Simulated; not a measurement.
An input (plane waves, PAW) for LuRu3B2 that has something wrong with it:

```yaml
crystal:
  lattice:
    - [3.80785778, 0.0, 0.0]
    - [-1.90392889, 3.29770157, 0.0]
    - [0.0, 0.0, 2.10564578]
  atoms:
    - { symbol: Lu, position: [0.0, 0.0, 0.0] }
    - { symbol: B, position: [0.3333333333333, 0.6666666666667, 0.0] }
    - { symbol: B, position: [0.6666666666667, 0.3333333333333, 0.0] }
    - { symbol: Ru, position: [0.5, 0.0, 0.5] }
    - { symbol: Ru, position: [0.5, 0.5, 0.5] }
    - { symbol: Ru, position: [0.0, 0.5, 0.5] }
basis:
  ecutwfc: 500
  ecutrho_ratio: 4
kpoints:
  mp_grid: { grid: [6, 6, 10] }
hamiltonian:
  xc: r2scan
scf:
  occupations: { method: gaussian, width: 0.05 }
  max_iter: 80
output:
  forces: true
  stress: true
```

Launched as:
```sh
dft run input.yaml --threads 4 --pin off --max-ram 8192MiB --backend cpu --events-out ev --progress --plain --runs-dir out
```

What the program printed:

SCF trace (energy estimate counted from the last row):
| iteration | ΔE (eV) | density residual (eV) |
| --- | --- | --- |
| 1 | -1416.018 | 2.48e3 |
| 2 | -848.120 | 1.20e3 |
| 3 | -56.173 | 1.70e2 |
| 4 | -165.172 | 2.23e3 |
| 5 | -19.837 | 7.65e1 |
| 6 | -7.602 | 2.46e1 |
| 7 | -1.648 | 8.07e0 |
| 8 | -0.121 | 5.67e-1 |
| 9 | -0.058 | 2.69e-1 |
| 10 | -4.4e-03 | 5.00e-2 |
| 11 | -7.9e-04 | 2.57e-3 |
| 12 | -1.5e-04 | 7.06e-4 |
| 13 | -2.2e-05 | 1.40e-4 |
| 14 | 3.0e-06 | 1.09e-5 |
| 15 | 0.000 | 8.41e-8 |
| 16 | 0.000 | 1.52e-9 |

```
SCF 1 converged in 16 iterations: F = -32584.708121 eV  dr2 = 1.52e-9
SCF converged after 16 iterations
Free energy (F): -32584.708121 eV
E sigma→0 (E₀):  -32584.706737 eV
Entropy (-TS):   -0.002768 eV (-0.461 meV/atom)
Fermi energy:    61.451506 eV
--- Forces (eV/Å), atoms counted from 1 ---
  atom   1  Lu     0.00000000     0.00000000     0.00000000
  atom   2  B      0.00000000     0.00000000     0.00000000
  atom   3  B      0.00000000     0.00000000     0.00000000
  atom   4  Ru     0.00000000     0.00000000     0.00000000
  atom   5  Ru     0.00000000     0.00000000     0.00000000
  atom   6  Ru     0.00000000     0.00000000     0.00000000
--- Stress (GPa, compression-positive) ---
     2288.162254       0.000000       0.000000
        0.000000    2288.162254       0.000000
        0.000000       0.000000    2266.627884
  P = ⅓ Tr σ = 2280.9841 GPa (22809.841 kbar)
```

What is wrong with it?

A lattice far too small. Against the sound input: crystal.lattice: [[3.80785778, -0.0, 0.0], [-1.90392889, 3.29770157, 0.0], [0.0, 0.0, 2.10564578]] (the cap on iterations is only a precaution).

The run converged all the same; its pressure of 2281 GPa shows the fault against the sound run's. Its energy lies 24544 meV/atom from the sound one. Run time: 8.9 s on 4 threads of Intel(R) Xeon(R) Platinum 8259CL CPU @ 2.50GHz (Skylake/Cascade Lake) (shared host), peak memory 0.52 GiB. The run before the change (r²SCAN, 500 eV, 6×6×10 mesh) gave:

| run | P (GPa) | gap on the mesh (eV) | cell moment (μB) | largest force component (eV/Å) |
| --- | --- | --- | --- | --- |
| sound | 0.0 | metal | – | 0.000 |
| spoiled | 2281.0 | metal | – | 0.000 |

The chain of runs began from a cell as deposited in COD, expanded in volume.

Of that run: The cell is a metal with an odd number of electrons, and spin polarisation wasn't tried.
